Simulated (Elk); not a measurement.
As under changes of volume

One of the cells (21.530 Å³/atom); the others are scaled copies at fixed shape and fractional positions:

```
As
1.0
     1.88080    1.08588    3.51406
    -1.88080    1.08588    3.51406
     0.00000   -2.17176    3.51406
As
2
Direct
  0.22600 0.22600 0.22600
  0.77400 0.77400 0.77400
```

```yaml
Program: Elk 11.2.3 (patched build)
Functional: PBE
Potentials_or_basis: APW+lo converged
rgkmax: 10
k_mesh: 9 × 9 × 9
Occupations: fermi-dirac, width 0.05 eV
Spin: no spin polarisation
```

| volume (Å³/atom) | energy over the lowest point (meV/atom) | largest force (eV/Å) |
| --- | --- | --- |
| 20.239 | 64.09 | 0.895 |
| 20.669 | 41.35 | 0.732 |
| 21.100 | 24.06 | 0.580 |
| 21.530 | 11.73 | 0.438 |
| 21.961 | ? | ? |
| 22.392 | 0.10 | 0.179 |
| 22.822 | 0.00 | 0.061 |

Task: What does the run at 21.961 Å³/atom give?

Result: Energy over the lowest point 3.88 meV/atom; largest force 0.305 eV/Å.

Worked out: A Birch-Murnaghan fit of order 3 (a polynomial in V^(-2/3)) to the other rows has its minimum at 22.62 Å³/atom with B0 = V·E''(V) = 68 GPa and B' = 4.1 at fixed shape and positions, which overstates the stiffness. It gives 3.88 meV/atom at 21.961 Å³/atom, against the run's 3.88.

Energies are extrapolated to zero smearing.

Caveats: forces at this basis size can be off by some per cent; some core charge leaks from the spheres.

Timing: 7 timed runs behind this (PBE equation of state; inputs of 2 atoms) took 2.9 to 3.3 min of wall time each (median 3.2 min), on 2 threads of Arm Neoverse V1. The hosts were shared with other jobs.
